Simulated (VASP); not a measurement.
# AlAs (F-43m) in VASP: notebook, part 2 of 2

VASP 6.6.1.

## (4) Dielectric tensor, PBE

The input, INCAR:

```
SYSTEM = AlAs
  ALGO = Normal
  EDIFF = 1E-8
  ENCUT = 400
  GGA = PE
  ISIF = 2
  ISMEAR = 0
  LASPH = .TRUE.
  LCHARG = .FALSE.
  LEPSILON = .TRUE.
  LREAL = .FALSE.
  LWAVE = .FALSE.
  NELM = 100
  PREC = Accurate
  SIGMA = 0.01
```

The input, KPOINTS:

```
k-points
0
G
  8 8 8
  0 0 0
```

The input, POSCAR:

```
AlAs
1.0
    0.0000000000      2.8304000000      2.8304000000
    2.8304000000      0.0000000000      2.8304000000
    2.8304000000      2.8304000000      0.0000000000
As Al
1 1
Direct
    0.7500000000      0.7500000000      0.7500000000
    0.0000000000      0.0000000000      0.0000000000
```

Potentials or basis: VASP PAW PBE potentials, release 64 (As, Al).

The run is started by

```sh
> cat potpaw_PBE.64/As/POTCAR potpaw_PBE.64/Al/POTCAR > POTCAR
> mpirun -np 1 vasp_std > vasp.out
```

OUTCAR:

```text
SYSTEM = AlAs
   EDIFF = 1E-8
   ENCUT = 400
   GGA = PE
   ISIF = 2
   ISMEAR = 0
   LASPH = .TRUE.
   LEPSILON = .TRUE.
   LREAL = .FALSE.
   NELM = 100
   PREC = Accurate

 Found     29 irreducible k-points:

 Following reciprocal coordinates:
            Coordinates               Weight
  0.000000  0.000000  0.000000      1.000000
  0.125000  0.000000  0.000000      8.000000
  0.250000  0.000000  0.000000      8.000000
  0.375000  0.000000  0.000000      8.000000
  0.500000  0.000000  0.000000      4.000000
  0.125000  0.125000  0.000000      6.000000
   k-points           NKPTS =     29   k-points in BZ     NKDIM =     29   number of bands    NBANDS=      8
   number of dos      NEDOS =    301   number of ions     NIONS =      2
   total plane-waves  NPLWV =  21952
[... 204 lines left out ...]
    -0.00019  0.66666  0.00000
     0.66666 -0.00019  0.00000
     0.00000  0.00000 -0.00017

 MACROSCOPIC STATIC DIELECTRIC TENSOR (including local field effects in DFT)
 ------------------------------------------------------
           9.777191    -0.000000    -0.000000
           0.000000     9.777191     0.000000
          -0.000000     0.000000     9.777191
 ------------------------------------------------------

 PIEZOELECTRIC TENSOR (including local field effects)  for field in x, y, z        (e  Angst)
          XX          YY          ZZ          XY          YZ          ZX
  --------------------------------------------------------------------------------
  x     0.00000    -0.00000    -0.00000     0.00000     1.89178    -0.00000
  y     0.00000     0.00000     0.00000    -0.00000     0.00000     1.89178
  z     0.00000     0.00000     0.00000     1.89178     0.00000    -0.00000

 PIEZOELECTRIC TENSOR (including local field effects)  for field in x, y, z        (C/m^2)
          XX          YY          ZZ          XY          YZ          ZX
  --------------------------------------------------------------------------------
  x     0.00000    -0.00000    -0.00000     0.00000     0.66836    -0.00000
  y     0.00000     0.00000     0.00000    -0.00000     0.00000     0.66836
  z     0.00000     0.00000     0.00000     0.66836     0.00000    -0.00000

 BORN EFFECTIVE CHARGES (including local field effects) (in |e|, cummulative output)
 ---------------------------------------------------------------------------------
 ion    1
    1    -2.14643     0.00000     0.00000
    2    -0.00000    -2.14643     0.00000
    3    -0.00000    -0.00000    -2.14643
 ion    2
    1     2.14643    -0.00000    -0.00000
    2     0.00000     2.14643    -0.00000
    3     0.00000     0.00000     2.14643
```

Wall time 63 s (1 thread of Intel Xeon 6975P-C (Granite Rapids), shared host); peak memory 0.21 GiB.

The run converged, but some of its settings lie outside the range that counts as converged, so its numbers aren't taken as properties of the crystal.

What came out:

- Band gap on the k mesh: 1.43 eV, indirect (least direct gap 2.06 eV)
- Electronic dielectric tensor (diagonal): 9.78
- Born charges (mean of the diagonal): As -2.15; Al +2.15 e

## (5) Dielectric tensor, PBE

Changes to INCAR since step 4:

```diff
@@ -3,3 +3,3 @@
   EDIFF = 1E-8
-  ENCUT = 400
+  ENCUT = 300
   GGA = PE
```

The input, KPOINTS:

```
k-points
0
G
  10 10 10
  0 0 0
```

POSCAR is that of step 4.

Potentials or basis: VASP PAW PBE potentials, release 64 (As, Al).

The run is started by

```sh
> cat potpaw_PBE.64/As/POTCAR potpaw_PBE.64/Al/POTCAR > POTCAR
> mpirun -np 1 vasp_std > vasp.out
```

OUTCAR:

```text
SYSTEM = AlAs
   EDIFF = 1E-8
   ENCUT = 300
   GGA = PE
   ISIF = 2
   ISMEAR = 0
   LASPH = .TRUE.
   LEPSILON = .TRUE.
   LREAL = .FALSE.
   NELM = 100
   PREC = Accurate

 Found     47 irreducible k-points:

 Following reciprocal coordinates:
            Coordinates               Weight
  0.000000  0.000000  0.000000      1.000000
  0.100000  0.000000  0.000000      8.000000
  0.200000  0.000000  0.000000      8.000000
  0.300000  0.000000  0.000000      8.000000
  0.400000  0.000000  0.000000      8.000000
  0.500000  0.000000  0.000000      4.000000
   k-points           NKPTS =     47   k-points in BZ     NKDIM =     47   number of bands    NBANDS=      8
   number of dos      NEDOS =    301   number of ions     NIONS =      2
   total plane-waves  NPLWV =  13824
   dimension x,y,z NGX =    24 NGY =   24 NGZ =   24
   dimension x,y,z NGXF=    48 NGYF=   48 NGZF=   48
   ions per type =               1   1
   NGX,Y,Z   is equivalent  to a cutoff of   9.97,  9.97,  9.97 a.u.
   NGXF,Y,Z  is equivalent  to a cutoff of  19.94, 19.94, 19.94 a.u.
 SYSTEM =  AlAs
   PREC   = accura    normal or accurate (medium, high low for compatibility)
   ISTART =      0    job   : 0-new  1-cont  2-samecut
   ICHARG =      2    charge: 1-file 2-atom 10-const
   ISPIN  =      1    spin polarized calculation?
   LNONCOLLINEAR =      F non collinear calculations
[... 177 lines left out ...]
  ---------------------------------------------------
  free energy    TOTEN  =        -1.16807419 eV

  energy without entropy =       -1.16807419

------------------------ aborting loop because EDIFF is reached ----------------------------------------

 PIEZOELECTRIC TENSOR FIELD DIRECTION 3  (e Angst)
 -----------------------------------------------------------------------------
    -0.00071  1.87094  0.00000           (  0.00000 -0.04547  0.00000)
     1.87094 -0.00071  0.00000           ( -0.04547  0.00000  0.00000)
     0.00000  0.00000 -0.00040           (  0.00000  0.00000  0.00000)

 PIEZOELECTRIC TENSOR FIELD DIRECTION 3  (C/m^2)
 -----------------------------------------------------------------------------
    -0.00025  0.66099  0.00000
     0.66099 -0.00025  0.00000
     0.00000  0.00000 -0.00014

 MACROSCOPIC STATIC DIELECTRIC TENSOR (including local field effects in DFT)
 ------------------------------------------------------
           9.441804     0.000000     0.000000
          -0.000000     9.441804    -0.000000
           0.000000    -0.000000     9.441804
 ------------------------------------------------------

 PIEZOELECTRIC TENSOR (including local field effects)  for field in x, y, z        (e  Angst)
          XX          YY          ZZ          XY          YZ          ZX
  --------------------------------------------------------------------------------
  x     0.00000    -0.00000    -0.00000     0.00000     1.87452    -0.00000
  y    -0.00000     0.00000    -0.00000     0.00000     0.00000     1.87452
  z    -0.00000    -0.00000     0.00000     1.87452     0.00000     0.00000

 PIEZOELECTRIC TENSOR (including local field effects)  for field in x, y, z        (C/m^2)
          XX          YY          ZZ          XY          YZ          ZX
  --------------------------------------------------------------------------------
  x     0.00000    -0.00000    -0.00000     0.00000     0.66226    -0.00000
  y    -0.00000     0.00000    -0.00000     0.00000     0.00000     0.66226
  z    -0.00000    -0.00000     0.00000     0.66226     0.00000     0.00000

 BORN EFFECTIVE CHARGES (including local field effects) (in |e|, cummulative output)
 ---------------------------------------------------------------------------------
 ion    1
    1    -2.12666    -0.00000    -0.00000
    2    -0.00000    -2.12666    -0.00000
    3     0.00000     0.00000    -2.12666
 ion    2
    1     2.12666     0.00000     0.00000
    2     0.00000     2.12666     0.00000
    3    -0.00000    -0.00000     2.12666
```

OSZICAR:

```text
N       E                     dE             d eps       ncg     rms          rms(c)
DAV:   1     0.769122348663E+01    0.76912E+01   -0.22280E+03   776   0.461E+02
[... 13 lines left out ...]
RMM:   6    -0.116695417029E+01   -0.51979E-03   -0.50120E-05  4702   0.448E-02    0.145E-02
RMM:   7    -0.116799921763E+01   -0.10450E-02   -0.22364E-05  4441   0.345E-02    0.163E-03
RMM:   8    -0.116808328884E+01   -0.84071E-04   -0.92928E-07  4824   0.450E-03    0.482E-04
RMM:   9    -0.116807515553E+01    0.81333E-05   -0.50060E-08  4695   0.177E-03    0.145E-04
RMM:  10    -0.116807547253E+01   -0.31700E-06    0.92032E-09  4684   0.470E-04    0.521E-05
RMM:  11    -0.116807371899E+01    0.17535E-05   -0.14492E-07  3900   0.970E-05    0.101E-05
RMM:  12    -0.116807419195E+01   -0.47296E-06    0.22519E-10  2286   0.430E-05    0.166E-06
```

stdout:

```text
POSCAR found type information on POSCAR AsAl
 POSCAR found :  2 types and       2 ions
 scaLAPACK will be used
 LDA part: xc-table for (Slater+PW92), standard interpolation
 POSCAR, INCAR and KPOINTS ok, starting setup
 FFT: planning ... GRIDC
 FFT: planning ... GRID_SOFT
 FFT: planning ... GRID
 WAVECAR not read
 entering main loop
 Linear response reoptimize wavefunctions to high precision
 Linear response G [H, r] |phi>, progress :
  Direction:   1
 Linear response G [H, r] |phi>, progress :
  Direction:   2
 Linear response G [H, r] |phi>, progress :
  Direction:   3
 Linear response to external field (no local field effect), progress :
  Direction:   1
 dielectric tensor                  component  1 :    11.992     6.215     1.176
 Linear response to external field (no local field effect), progress :
  Direction:   2
 dielectric tensor                  component  2 :     6.214    12.478    -1.493
 Linear response to external field (no local field effect), progress :
  Direction:   3
 dielectric tensor                  component  3 :     1.180    -1.493     5.521
 Linear response to external field, progress :
  Direction:   1
 dielectric tensor                  component  1 :     9.442     2.491     1.400
 Linear response to external field, progress :
  Direction:   2
 dielectric tensor                  component  2 :     2.230     9.442     1.401
 Linear response to external field, progress :
  Direction:   3
 dielectric tensor                  component  3 :     1.831     2.060     9.442
 Born effective charges drift removed
```

Wall time 43 s (1 thread of Intel Xeon 6975P-C (Granite Rapids), shared host); peak memory 0.2 GiB.

The run converged, but some of its settings lie outside the range that counts as converged, so its numbers aren't taken as properties of the crystal.

What came out:

```
Band gap on the k mesh                  : 1.44 eV, indirect (least direct gap 2.06 eV)
Electronic dielectric tensor (diagonal) : 9.44
Born charges (mean of the diagonal)     : As -2.13; Al +2.13 e
```

## (6) For comparison

An earlier run on the cell as given: functional PBE; potentials or basis VASP PAW PBE potentials, release 64 (As, Al); cutoff 520 eV; k mesh 8 × 8 × 8; occupations fermi-dirac, width 0.05 eV; no spin polarisation.

- Pressure: 2.8 GPa
- Band gap on the k mesh: 1.43 eV, indirect (least direct gap 2.06 eV)
